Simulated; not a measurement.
Input and command of a calculation (plane waves; scalar-relativistic PAW potentials unless the input names others):

```yaml
crystal:
  lattice:
    - [3.5062596291, 0.0, 0.0]
    - [0.0, 3.1556336662, 0.0]
    - [0.0, 0.0, 3.5062596291]
  atoms:
    - { symbol: Si, position: [0.0, 0.0, 0.0], spin: 2.0 }
    - { symbol: Ni, position: [0.0, 0.5, 0.5] }
    - { symbol: Ni, position: [0.5, 0.0, 0.5] }
    - { symbol: Ni, position: [0.5, 0.5, 0.0] }
basis:
  ecutwfc: 420
kpoints:
  mp_grid: { grid: [14, 14, 14] }
hamiltonian:
  xc: pbe
scf:
  occupations: { method: gaussian, width: 0.15 }
  max_iter: 75
output:
  forces: true
  eigenvalues: true
  stress: true
```

```bash
dft run input.yaml --threads 1 --pin off --max-ram 2560MiB --backend cpu --events-out ev --progress --plain --runs-dir out
```

**Question.** What is wrong with this input?

**Answer.** The program refuses it, because of a moment without spin polarisation (crystal.atoms[0].spin: not typed → 2.0). Without that key it is accepted.

Abridged log:
```
Error: inconsistent input (magnetization.spin_polarized): false but per-atom `spin:`, `per_species`, `initial_magnetization`, `magnetic_field`, or `spin_locking` is set
```